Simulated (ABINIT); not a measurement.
NbAs2, 6 atoms in the cell. The typed cell holds 6 atoms: a = 4.982 Å, b = 4.982 Å, c = 7.799 Å, α = 117.50°, β = 117.50°, γ = 39.85°.  The cell isn't the ideal one: atoms moved at random, drawn with an rms of 0.05 Å.

* Program: ABINIT 10.8.3 (patched build)
* Task: single point
* Functional: PBE
* Potentials or basis: JTH PAW PBE v2.0
* Cutoff: 435 eV
* k mesh: 9 × 9 × 4
* Occupations: fermi-dirac, width 0.05 eV
* Spin: no spin polarisation
* Fine-grid cutoff: 870.764 eV

Potentials or basis: JTH PAW PBE v2.0.

The run is started by

```console
$ mpirun --bind-to none -np 4 abinit run.abi > log 2>&1
```

Hardware: 4 MPI ranks on Arm Neoverse V2 (shared host).

Problem. Estimate the wall time of this run.

Solution. It took 7 min on 4 MPI ranks on Arm Neoverse V2, on a shared host, peak memory 0.92 GiB a rank. Counts: scf iterations 20, mpi ranks 4, k points 163, bands 52, plane waves 2249.
